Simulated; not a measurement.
# Cs2KInCl6: normal modes, part 2 of 3

Aim: for Cs2KInCl6, relax the cell and get the zone-centre phonons.

DFT PBEsol, scalar-relativistic, plane waves, PAW. The steps go on from the part before.

## 3. Relaxing cell and atoms

input.yaml

```yaml
crystal:
  lattice:
    - [0.0, 5.578127, 5.578127]
    - [5.578127, 0.0, 5.578127]
    - [5.578127, 5.578127, 0.0]
  atoms:
    - { symbol: K, position: [0.5, 0.5, 0.5] }
    - { symbol: Cs, position: [0.75, 0.75, 0.75] }
    - { symbol: Cs, position: [0.25, 0.25, 0.25] }
    - { symbol: In, position: [0.0, 0.0, 0.0] }
    - { symbol: Cl, position: [0.771426, 0.228574, 0.228574] }
    - { symbol: Cl, position: [0.228574, 0.228574, 0.771426] }
    - { symbol: Cl, position: [0.228574, 0.771426, 0.771426] }
    - { symbol: Cl, position: [0.228574, 0.771426, 0.228574] }
    - { symbol: Cl, position: [0.771426, 0.228574, 0.771426] }
    - { symbol: Cl, position: [0.771426, 0.771426, 0.228574] }
basis:
  ecutwfc: 420
kpoints:
  mp_grid: { grid: [4, 4, 4] }
hamiltonian:
  xc: pbesol
scf:
  occupations: { method: gaussian, width: 0.02 }
output:
  forces: true
  stress: true
  eigenvalues: true
relax:
  adjacent_minimum: "off"
  f_tol: 0.005
  max_steps: 80
  cell: { stress_tol: 0.05 }
```

The run is started by

```console
> dft run input.yaml --threads 2 --pin off --max-ram 5120MiB --backend cpu --events-out ev --progress --plain --runs-dir out
```

Log:

```text
Warning: RAYON_NUM_THREADS=2 ignored (pool sized by the plan → 2); use --threads N
Engine: dft, aarch64-unknown-linux-gnu
Pseudopotentials: kind: paw
Pseudopotential: K, paw, valence charge 9, recommended cutoff 420 eV (normal), K.paw
Pseudopotential: Cs, paw, valence charge 9, recommended cutoff 420 eV (normal), Cs.paw
Pseudopotential: In, paw, valence charge 13, recommended cutoff 420 eV (normal), In.paw
Pseudopotential: Cl, paw, valence charge 7, recommended cutoff 420 eV (normal), Cl.paw
Functional definition: PBEsol
  exchange = pbesol_x
  correlation = pbesol_c
Crystal: 10 atoms, lattice volume = 347.132 Å³
Basis set: ecut = 420 eV, 6855 PW (Γ), exchange–correlation on 108×108×108 points (8 copies of the dense FFT grid, shifted against one another)
Bands: 51, of which v1, the nominal top of the filled ones, is band 41 counted from 1 (40 counted from 0)
Symmetry: 48 space group operations
Space group: Fm-3m (ITA 225), of the structure as read, at distance tolerance 7.0e-5 Å
k-points: 8 of 64
Non-local potential: K, projectors of the file, l = 0: 3, l = 1: 2, l = 2: 2
Non-local potential: Cs, projectors of the file, l = 0: 3, l = 1: 2, l = 2: 2, l = 3: 2
Non-local potential: In, projectors of the file, l = 0: 2, l = 1: 2, l = 2: 2, l = 3: 2
Non-local potential: Cl, projectors of the file, l = 0: 2, l = 1: 2, l = 2: 2
PAW form: soft (Blöchl's): semilocal exchange-correlation on the pseudo side does not see the compensation charge
PAW frozen core: K, regenerated for the run's functional, and the local potential with it (the file was generated under x = pbe(κ = 0.804, μ = 0.2195149727645171), c = pbe(β = 0.06672455060314922))
PAW frozen core: Cs, regenerated for the run's functional, and the local potential with it (the file was generated under x = pbe(κ = 0.804, μ = 0.2195149727645171), c = pbe(β = 0.06672455060314922))
PAW frozen core: In, regenerated for the run's functional, and the local potential with it (the file was generated under x = pbe(κ = 0.804, μ = 0.2195149727645171), c = pbe(β = 0.06672455060314922))
PAW frozen core: Cl, regenerated for the run's functional, and the local potential with it (the file was generated under x = pbe(κ = 0.804, μ = 0.2195149727645171), c = pbe(β = 0.06672455060314922))
PAW one-centre angular grid: K, 110 points (default); XC on 64 Gauss nodes
PAW one-centre angular grid: Cs, 194 points (default); XC on 64 Gauss nodes
PAW one-centre angular grid: In, 590 points (default); XC on 64 Gauss nodes
PAW one-centre angular grid: Cl, 110 points (default); XC on 64 Gauss nodes
Initial density: superposition of atomic densities (neutral atoms: chi_scale 0, normalization atom), corrected by the library's trained network
Initial wavefunctions: pseudopotential atomic-orbital guess
Functional: x = pbesol(κ = 0.804, μ = 0.12345679012345678), c = pbesol(β = 0.046)
SCF iter   1: F=—  HF=-24594.706391 eV  |F-HF|=—  |Δ(HF+E_count)|=         —  Δρ=3.31e-3  dr2=5.67e-2  ethr=1.77e-3  ⟨swp⟩=10.1  Hψ=2029  notcnv=0  defer=3
preconditioner: auto → Resta (q_TF=auto, 2.145 Å⁻¹)  ε∞=2.9  [insulator: Δε(μ)=3.273 eV  Ē_g=12.745 eV  σ=0.020 eV  W_gap=1.00  n_scr=58 (ndim 8)  ℏωp=17.4 eV  f_vac=0.071  D(μ)=0.00/eV (n_scr^D=0)  ε∞_Penn≈2.9]
SCF iter   2: F=—  HF=-24594.691110 eV  |F-HF|=—  |Δ(HF+E_count)|=   1.53e-2  Δρ=1.16e-3  dr2=5.26e-3  ethr=6.92e-5  ⟨swp⟩=3.2  Hψ=760  notcnv=0  defer=24
SCF iter   3: F=—  HF=-24594.690107 eV  |F-HF|=—  |Δ(HF+E_count)|=   1.00e-3  Δρ=3.40e-4  dr2=2.94e-4  ethr=6.42e-6  ⟨swp⟩=2.0  Hψ=702  notcnv=0  defer=24
SCF iter   4: F=—  HF=-24594.690216 eV  |F-HF|=—  |Δ(HF+E_count)|=   1.09e-4  Δρ=7.15e-5  dr2=2.81e-5  ethr=3.58e-7  ⟨swp⟩=2.5  Hψ=673  notcnv=0  defer=24
SCF iter   5: F=—  HF=-24594.690157 eV  |F-HF|=—  |Δ(HF+E_count)|=   5.87e-5  Δρ=1.98e-5  dr2=1.69e-6  ethr=3.43e-8  ⟨swp⟩=2.0  Hψ=688  notcnv=0  defer=24
SCF iter   6: F=-24594.690160 eV  HF=-24594.690160 eV  |F-HF|=7.58e-8  |Δ(HF+E_count)|=   2.96e-6  Δρ=4.57e-6  dr2=8.56e-8  ethr=1.22e-10  ⟨swp⟩=11.9  Hψ=2332  notcnv=0
SCF 1 converged in 6 iterations: F = -24594.690160 eV  dr2 = 8.56e-8
relax step   1: F+E_penalty+E_count = -24594.69015996 eV  Δ(F+E_penalty+E_count) = +0.000e0 eV  max|allowed force component| = 1.615e-1 eV/Å  Δτ_max = 0.0000 Å  P = -1.347 GPa  Ω = 347.132 Å³  (6 SCF iters, dr2 threshold 1.00e-7 eV, accepted)
Crystal: 10 atoms, lattice volume = 334.614 Å³
Basis set: ecut = 420 eV, 6567 PW (Γ), exchange–correlation on 108×108×108 points (8 copies of the dense FFT grid, shifted against one another)
Initial density: handed on by an earlier stage of this run
Initial wavefunctions: those handed on with the density
iter 1 solved again at ethr=1.05e-5 eV; its pass at ethr=3.10e-3 eV (dr2=8.58e-3 eV) is discarded
SCF iter   1: F=—  HF=-24594.769333 eV  |F-HF|=—  |Δ(HF+E_count)|=         —  Δρ=1.01e-3  dr2=8.56e-3  ethr=1.05e-5  ⟨swp⟩=3.8  Hψ=2018  notcnv=0
preconditioner: auto → Resta (q_TF=auto, 2.158 Å⁻¹)  ε∞=2.9  [insulator: Δε(μ)=3.554 eV  Ē_g=12.866 eV  σ=0.020 eV  W_gap=1.00  n_scr=58 (ndim 8)  ℏωp=17.7 eV  f_vac=0.053  D(μ)=0.00/eV (n_scr^D=0)  ε∞_Penn≈2.9]
SCF iter   2: F=—  HF=-24594.766596 eV  |F-HF|=—  |Δ(HF+E_count)|=   2.74e-3  Δρ=4.82e-4  dr2=1.90e-3  ethr=1.04e-5  ⟨swp⟩=3.5  Hψ=882  notcnv=0
SCF iter   3: F=—  HF=-24594.765848 eV  |F-HF|=—  |Δ(HF+E_count)|=   7.48e-4  Δρ=1.46e-4  dr2=1.37e-4  ethr=2.32e-6  ⟨swp⟩=2.6  Hψ=699  notcnv=0
SCF iter   4: F=—  HF=-24594.765767 eV  |F-HF|=—  |Δ(HF+E_count)|=   8.12e-5  Δρ=3.61e-5  dr2=4.55e-6  ethr=1.67e-7  ⟨swp⟩=2.1  Hψ=664  notcnv=0
SCF iter   5: F=-24594.765771 eV  HF=-24594.765771 eV  |F-HF|=1.16e-7  |Δ(HF+E_count)|=   3.93e-6  Δρ=7.60e-6  dr2=2.44e-7  ethr=1.22e-9  ⟨swp⟩=10.1  Hψ=2253  notcnv=0
SCF 2 converged in 5 iterations: F = -24594.765771 eV  dr2 = 2.44e-7
relax step   2: F+E_penalty+E_count = -24594.76577115 eV  Δ(F+E_penalty+E_count) = -7.561e-2 eV  max|allowed force component| = 6.061e-2 eV/Å  Δτ_max = 0.0034 Å  P = -0.514 GPa  Ω = 334.614 Å³  energy of the carried Pulay correction = +5.469e-4 eV  (5 SCF iters, dr2 threshold 1.00e-6 eV, accepted)
Crystal: 10 atoms, lattice volume = 317.799 Å³
Basis set: ecut = 420 eV, 6183 PW (Γ), exchange–correlation on 108×108×108 points (8 copies of the dense FFT grid, shifted against one another)
iter 1 solved again at ethr=2.07e-5 eV; its pass at ethr=3.10e-3 eV (dr2=1.70e-2 eV) is discarded
SCF iter   1: F=—  HF=-24594.791135 eV  |F-HF|=—  |Δ(HF+E_count)|=         —  Δρ=2.02e-3  dr2=1.73e-2  ethr=2.07e-5  ⟨swp⟩=4.4  Hψ=2058  notcnv=0
preconditioner: auto → Resta (q_TF=auto, 2.177 Å⁻¹)  ε∞=3.0  [insulator: Δε(μ)=3.600 eV  Ē_g=12.963 eV  σ=0.020 eV  W_gap=1.00  n_scr=58 (ndim 8)  ℏωp=18.2 eV  f_vac=0.038  D(μ)=0.00/eV (n_scr^D=0)  ε∞_Penn≈3.0]
SCF iter   2: F=—  HF=-24594.785820 eV  |F-HF|=—  |Δ(HF+E_count)|=   5.32e-3  Δρ=9.86e-4  dr2=4.07e-3  ethr=2.07e-5  ⟨swp⟩=3.9  Hψ=812  notcnv=0
SCF iter   3: F=—  HF=-24594.784348 eV  |F-HF|=—  |Δ(HF+E_count)|=   1.47e-3  Δρ=2.38e-4  dr2=2.68e-4  ethr=4.97e-6  ⟨swp⟩=3.2  Hψ=776  notcnv=0
SCF iter   4: F=—  HF=-24594.784240 eV  |F-HF|=—  |Δ(HF+E_count)|=   1.08e-4  Δρ=6.42e-5  dr2=1.43e-5  ethr=3.27e-7  ⟨swp⟩=2.0  Hψ=635  notcnv=0
SCF iter   5: F=—  HF=-24594.784246 eV  |F-HF|=—  |Δ(HF+E_count)|=   6.43e-6  Δρ=1.89e-5  dr2=1.71e-6  ethr=1.75e-8  ⟨swp⟩=2.1  Hψ=705  notcnv=0
SCF iter   6: F=-24594.784247 eV  HF=-24594.784247 eV  |F-HF|=6.97e-8  |Δ(HF+E_count)|=   6.58e-7  Δρ=3.75e-6  dr2=4.95e-8  ethr=8.04e-10  ⟨swp⟩=10.5  Hψ=2181  notcnv=0
SCF 3 converged in 6 iterations: F = -24594.784247 eV  dr2 = 4.95e-8
relax step   3: F+E_penalty+E_count = -24594.78424668 eV  Δ(F+E_penalty+E_count) = -1.848e-2 eV  max|allowed force component| = 8.730e-2 eV/Å  Δτ_max = 0.0408 Å  P = +0.180 GPa  Ω = 317.799 Å³  energy of the carried Pulay correction = +1.314e-3 eV  (6 SCF iters, dr2 threshold 6.59e-7 eV, accepted)
Crystal: 10 atoms, lattice volume = 323.271 Å³
Basis set: ecut = 420 eV, 6303 PW (Γ), exchange–correlation on 108×108×108 points (8 copies of the dense FFT grid, shifted against one another)
iter 1 solved again at ethr=2.38e-6 eV; its pass at ethr=3.10e-3 eV (dr2=1.95e-3 eV) is discarded
SCF iter   1: F=—  HF=-24594.791499 eV  |F-HF|=—  |Δ(HF+E_count)|=         —  Δρ=7.65e-4  dr2=2.03e-3  ethr=2.38e-6  ⟨swp⟩=4.4  Hψ=2110  notcnv=0
preconditioner: auto → Resta (q_TF=auto, 2.171 Å⁻¹)  ε∞=2.9  [insulator: Δε(μ)=3.646 eV  Ē_g=12.951 eV  σ=0.020 eV  W_gap=1.00  n_scr=58 (ndim 8)  ℏωp=18.0 eV  f_vac=0.044  D(μ)=0.00/eV (n_scr^D=0)  ε∞_Penn≈2.9]
SCF iter   2: F=—  HF=-24594.790905 eV  |F-HF|=—  |Δ(HF+E_count)|=   5.94e-4  Δρ=3.80e-4  dr2=4.91e-4  ethr=2.38e-6  ⟨swp⟩=2.6  Hψ=746  notcnv=0
SCF iter   3: F=—  HF=-24594.790726 eV  |F-HF|=—  |Δ(HF+E_count)|=   1.79e-4  Δρ=8.33e-5  dr2=3.19e-5  ethr=5.99e-7  ⟨swp⟩=2.0  Hψ=572  notcnv=0
SCF iter   4: F=—  HF=-24594.790663 eV  |F-HF|=—  |Δ(HF+E_count)|=   6.32e-5  Δρ=2.30e-5  dr2=1.66e-6  ethr=3.90e-8  ⟨swp⟩=2.0  Hψ=648  notcnv=0
SCF iter   5: F=-24594.790663 eV  HF=-24594.790663 eV  |F-HF|=3.51e-8  |Δ(HF+E_count)|=   7.93e-7  Δρ=6.01e-6  dr2=1.55e-7  ethr=5.81e-10  ⟨swp⟩=10.2  Hψ=2247  notcnv=0
SCF 4 converged in 5 iterations: F = -24594.790663 eV  dr2 = 1.55e-7
relax step   4: F+E_penalty+E_count = -24594.79066335 eV  Δ(F+E_penalty+E_count) = -6.417e-3 eV  max|allowed force component| = 7.805e-3 eV/Å  Δτ_max = 0.0174 Å  P = -0.017 GPa  Ω = 323.271 Å³  energy of the carried Pulay correction = +1.060e-3 eV  (5 SCF iters, dr2 threshold 4.76e-7 eV, accepted)
Crystal: 10 atoms, lattice volume = 322.788 Å³
iter 1 solved again at ethr=2.89e-8 eV; its pass at ethr=3.10e-3 eV (dr2=2.37e-5 eV) is discarded
SCF iter   1: F=—  HF=-24594.790820 eV  |F-HF|=—  |Δ(HF+E_count)|=         —  Δρ=7.09e-5  dr2=1.67e-5  ethr=2.89e-8  ⟨swp⟩=2.0  Hψ=1550  notcnv=0
preconditioner: auto → Resta (q_TF=auto, 2.171 Å⁻¹)  ε∞=2.9  [insulator: Δε(μ)=3.634 eV  Ē_g=12.949 eV  σ=0.020 eV  W_gap=1.00  n_scr=58 (ndim 8)  ℏωp=18.0 eV  f_vac=0.044  D(μ)=0.00/eV (n_scr^D=0)  ε∞_Penn≈2.9]
SCF iter   2: F=—  HF=-24594.790826 eV  |F-HF|=—  |Δ(HF+E_count)|=   5.40e-6  Δρ=3.53e-5  dr2=3.89e-6  ethr=2.03e-8  ⟨swp⟩=2.5  Hψ=748  notcnv=0
SCF iter   3: F=—  HF=-24594.790746 eV  |F-HF|=—  |Δ(HF+E_count)|=   7.97e-5  Δρ=7.27e-6  dr2=2.24e-7  ethr=4.74e-9  ⟨swp⟩=2.0  Hψ=579  notcnv=0
SCF iter   4: F=—  HF=-24594.790746 eV  |F-HF|=—  |Δ(HF+E_count)|=   5.89e-8  Δρ=2.00e-6  dr2=1.27e-8  ethr=2.74e-10  ⟨swp⟩=2.0  Hψ=649  notcnv=0
SCF iter   5: F=-24594.790746 eV  HF=-24594.790746 eV  |F-HF|=1.96e-10  |Δ(HF+E_count)|=   3.35e-9  Δρ=5.79e-7  dr2=1.29e-9  ethr=4.64e-12  ⟨swp⟩=8.4  Hψ=1881  notcnv=0
SCF 5 converged in 5 iterations: F = -24594.790746 eV  dr2 = 1.29e-9
relax step   5: F+E_penalty+E_count = -24594.79074597 eV  Δ(F+E_penalty+E_count) = -8.262e-5 eV  max|allowed force component| = 9.358e-4 eV/Å  Δτ_max = 0.0016 Å  P = -0.002 GPa  Ω = 322.788 Å³  energy of the carried Pulay correction = +1.082e-3 eV  (5 SCF iters, dr2 threshold 3.81e-9 eV, accepted)
Initial wavefunctions: pseudopotential atomic-orbital guess (no wavefunctions were taken with the density)
iter 1 solved again at ethr=7.22e-8 eV; its pass at ethr=3.10e-3 eV (dr2=5.92e-5 eV) is discarded
SCF iter   1: F=—  HF=-24594.789743 eV  |F-HF|=—  |Δ(HF+E_count)|=         —  Δρ=4.55e-5  dr2=1.11e-6  ethr=7.22e-8  ⟨swp⟩=4.0  Hψ=3337  notcnv=0
preconditioner: auto → Resta (q_TF=auto, 2.171 Å⁻¹)  ε∞=2.9  [insulator: Δε(μ)=3.635 eV  Ē_g=12.949 eV  σ=0.020 eV  W_gap=1.00  n_scr=58 (ndim 8)  ℏωp=18.0 eV  f_vac=0.044  D(μ)=0.00/eV (n_scr^D=0)  ε∞_Penn≈2.9]
SCF iter   2: F=—  HF=-24594.789656 eV  |F-HF|=—  |Δ(HF+E_count)|=   8.66e-5  Δρ=2.16e-5  dr2=2.47e-7  ethr=1.35e-9  ⟨swp⟩=2.0  Hψ=581  notcnv=0
SCF iter   3: F=—  HF=-24594.789656 eV  |F-HF|=—  |Δ(HF+E_count)|=   2.72e-7  Δρ=4.39e-6  dr2=1.30e-8  ethr=3.02e-10  ⟨swp⟩=2.0  Hψ=600  notcnv=0
SCF iter   4: F=—  HF=-24594.789656 eV  |F-HF|=—  |Δ(HF+E_count)|=   1.11e-8  Δρ=2.51e-7  dr2=1.32e-10  ethr=1.58e-11  ⟨swp⟩=2.0  Hψ=609  notcnv=0
SCF iter   5: F=-24594.789656 eV  HF=-24594.789656 eV  |F-HF|=7.28e-12  |Δ(HF+E_count)|=  1.82e-11  Δρ=4.84e-8  dr2=9.23e-12  ethr=1.00e-12  ⟨swp⟩=7.5  Hψ=1637  notcnv=0
SCF 6 converged in 5 iterations: F = -24594.789656 eV  dr2 = 9.23e-12
relax step   6: F+E_penalty+E_count = -24594.78965648 eV  Δ(F+E_penalty+E_count) = +1.089e-3 eV  max|allowed force component| = 6.126e-4 eV/Å  Δτ_max = 0.0000 Å  P = -0.002 GPa  Ω = 322.788 Å³  stress off target by 1.63e-3 GPa  SCF on the basis re-selected at this cell (its energy is not comparable with the rows above)  (5 SCF iters)
basis re-selected at this cell: Δ(F+E_penalty+E_count) = +1.089e-3 eV, ΔP = +0.000 GPa vs the last step (what re-selecting the basis moved, of the pressure what is left beyond the Pulay correction that the steps carried, after the strain that the cell walked since its last selection, with what the two solves' SCF thresholds leave and, on support functions, any second-order correction that the steps lacked; it is no measure of the basis error at this ecutwfc). This SCF's stress stands 1.63e-3 GPa from its target on what of the cell is left free (relax.cell.stress_tol is 5.00e-2 GPa) and its largest allowed force component is 6.13e-4 eV/Å (relax.f_tol is 5.00e-3 eV/Å): within both
SCF converged after 5 iterations
Free energy (F): -24594.789656 eV
Harris-Foulkes:  -24594.789656 eV  (|F-HF|=7.28e-12)
Internal energy: -24594.789656 eV  (E = F + TS)
E sigma→0 (E₀):  -24594.789656 eV
Fermi energy:    3.700226 eV
--- Per-component energies (eV) ---
  E_band       = -430.417287
  E_kinetic    = 1749.845014
  E_local      = -4555.754893  (includes V_loc(G=0)·N_el)
  E_nonlocal   = 621.131617
  E_hartree    = 1682.525161
  E_xc         = -1327.727169
  E_vxc        = -1243.729505  (∫ρ·V_xc dr)
  E_paw        = -18668.688839  (= ΣΔE_a)
  E_vpaw       = -366.960379  (= ΣTr[D̂ρ^β])
  E_aug_tail   = 0.000584  (compensation charges beyond the density's cutoff)
  E_ewald      = -4097.223832
  E_core_change = 1.102700  (= ΣΔE_core)
  E_smearing   = -0.000000  (= −TS)
  E_closure    = 0.000000  (closes the sum)
  Σ components = -24594.789656   (vs F -24594.789656, Δ=0.00e0)
--- Forces (eV/Å), atoms counted from 1 ---
  atom   1  K      0.00000000    -0.00000000     0.00000000
  atom   2  Cs     0.00000000     0.00000000     0.00000000
  atom   3  Cs    -0.00000000    -0.00000000    -0.00000000
  atom   4  In    -0.00000000     0.00000000     0.00000000
  atom   5  Cl    -0.00061257     0.00000000     0.00000000
  atom   6  Cl     0.00000000    -0.00000000    -0.00061257
  atom   7  Cl     0.00061257    -0.00000000    -0.00000000
  atom   8  Cl    -0.00000000    -0.00061257    -0.00000000
  atom   9  Cl     0.00000000     0.00061257     0.00000000
  atom  10  Cl    -0.00000000     0.00000000     0.00061257
  max |Σ_I F_I| component: 3.69e-18 eV/Å
--- Stress (GPa, compression-positive) ---
       -0.001627      -0.000000      -0.000000
       -0.000000      -0.001627      -0.000000
       -0.000000       0.000000      -0.001627
  P = ⅓ Tr σ = -0.0016 GPa (-0.016 kbar)
--- Band table (eV; the first three rows and the last of 8) ---
  k-point 0: bands = ["-25.2755", "-17.1895", "-17.1800", "-11.5767", "-11.5767", "-11.3349", "-10.9216", "-10.9216", "-10.9216", "-10.5729", "-10.5729", "-10.5729", "-9.7020", "-9.7020", "-8.8225", "-8.8225", "-8.8225", "-4.0809", "-4.0809", "-4.0809", "-3.9930", "-3.9930", "-3.9930", "-2.7072", "-0.3689", "-0.3689", "-0.3689", "0.6098", "0.6098", "0.6098", "1.2716", "1.2716", "1.3213", "1.3213", "1.3213", "1.5311", "1.5311", "1.5311", "1.8829", "1.8829", "1.8829", "5.5175", "7.5105", "8.2054", "8.2054", "8.4089", "8.4089", "8.4089", "8.9315", "8.9315", "8.9315"]
  k-point 1: bands = ["-25.2755", "-17.1879", "-17.1812", "-11.5924", "-11.5924", "-11.3483", "-10.9060", "-10.8733", "-10.8733", "-10.5728", "-10.5728", "-10.5728", "-9.7816", "-9.7816", "-8.8437", "-8.7730", "-8.7730", "-4.0566", "-4.0566", "-4.0266", "-3.9934", "-3.9934", "-3.9677", "-2.5851", "-0.5261", "-0.3664", "-0.3664", "0.5471", "0.6503", "0.6503", "1.2038", "1.2038", "1.2321", "1.2684", "1.2684", "1.3755", "1.5307", "1.5307", "1.7870", "1.7870", "1.8169", "5.9083", "7.9019", "8.4260", "8.5388", "8.5388", "8.7684", "8.7684", "9.1344", "9.2359", "9.2359"]
  k-point 2: bands = ["-25.2755", "-17.1843", "-17.1842", "-11.6068", "-11.6068", "-11.3612", "-10.8908", "-10.8222", "-10.8222", "-10.5728", "-10.5728", "-10.5727", "-9.8597", "-9.8597", "-8.8649", "-8.7291", "-8.7291", "-4.0144", "-4.0144", "-4.0115", "-4.0115", "-3.9584", "-3.9531", "-2.4462", "-0.6961", "-0.3632", "-0.3632", "0.5143", "0.7137", "0.7137", "0.9276", "1.0680", "1.0680", "1.2921", "1.2921", "1.4532", "1.4619", "1.4619", "1.7274", "1.7339", "1.7339", "6.3279", "8.2322", "8.6217", "9.0746", "9.0746", "9.1030", "9.1030", "9.1331", "9.6685", "9.6685"]
  k-point 7: bands = ["-25.2755", "-17.1841", "-17.1841", "-11.5979", "-11.5931", "-11.3150", "-10.9278", "-10.9278", "-10.8485", "-10.5727", "-10.5727", "-10.5727", "-9.8094", "-9.7372", "-8.8202", "-8.8202", "-8.7704", "-3.9969", "-3.9919", "-3.9916", "-3.9916", "-3.9536", "-3.9497", "-2.4861", "-0.5039", "-0.3000", "-0.3000", "0.4957", "0.4957", "0.8257", "0.9663", "1.1263", "1.1741", "1.1741", "1.2504", "1.2504", "1.3356", "1.4322", "1.4390", "1.7029", "1.7029", "6.2336", "9.0987", "9.1501", "9.1501", "9.5545", "9.5545", "9.6030", "9.7276", "9.7276", "9.7292"]
--- Relaxed structure (5 steps of the walk, 5 accepted, 1 SCFs on fresh bases) ---
  F+E_penalty+E_count = -24594.78965648 eV   max|allowed force component| = 6.126e-4 eV/Å   (the final SCF, on the basis selected at the relaxed cell)
  cell:  # Å, volume = 322.7883 Å³
    - [-1.0444863006370324e-33, 5.444557486943201, 5.444557486943201]
    - [5.444557486943201, -2.8031042791582113e-34, 5.444557486943201]
    - [5.444557486943201, 5.444557486943201, -1.0827665569903128e-34]
  atoms:
    - { symbol: K, position: [0.5, 0.5, 0.5] }
    - { symbol: Cs, position: [0.7499999999999999, 0.7499999999999999, 0.7499999999999999] }
    - { symbol: Cs, position: [0.25, 0.25, 0.25] }
    - { symbol: In, position: [-3.848460785351959e-19, -1.6715536744458072e-19, 2.5267671823017924e-19] }
    - { symbol: Cl, position: [0.7694968326847148, 0.2305031673152852, 0.2305031673152852] }
    - { symbol: Cl, position: [0.2305031673152852, 0.2305031673152852, 0.7694968326847148] }
    - { symbol: Cl, position: [0.2305031673152853, 0.7694968326847147, 0.7694968326847147] }
    - { symbol: Cl, position: [0.2305031673152852, 0.7694968326847148, 0.2305031673152852] }
    - { symbol: Cl, position: [0.7694968326847147, 0.2305031673152853, 0.7694968326847147] }
    - { symbol: Cl, position: [0.7694968326847147, 0.7694968326847147, 0.2305031673152853] }
```

Wall time 37 s (2 threads of Arm Neoverse V1, shared host); peak memory 0.7 GiB.

Step by step:

```
step  energy from step 1 (eV/cell)  largest force component (eV/Å)  pressure (GPa)  volume (Å³)
   1                        0.0000                          0.1615           -1.35       347.13
   2                       -0.0756                          0.0606           -0.51       334.61
   3                       -0.0941                          0.0873            0.18       317.80
   4                       -0.1005                          0.0078           -0.02       323.27
   5                       -0.1006                          0.0009            0.00       322.79
   6                       -0.0995                          0.0006            0.00       322.79
```

Step 1 is the start. Step 6 repeats the geometry before it on a plane-wave basis chosen anew for that cell, so its energy need not be comparable with the rows above.

Lengths and angles in the start's conventional setting:

|  | before | after | change |
| --- | --- | --- | --- |
| a (Å) | 11.156 | 10.889 | -2.4 % |
| b (Å) | 11.156 | 10.889 | -2.4 % |
| c (Å) | 11.156 | 10.889 | -2.4 % |
| volume (Å³/atom) | 34.71 | 32.28 | -7.0 % |
| shortest distance (Å) | 2.550 | 2.510 | -1.6 % |
| space group (0.01 Å) | Fm-3m | Fm-3m | same |

Forces and stress were held to the start's 48 operations: a distortion of lower symmetry was not tested.

(Continued in part 3 of 3.)
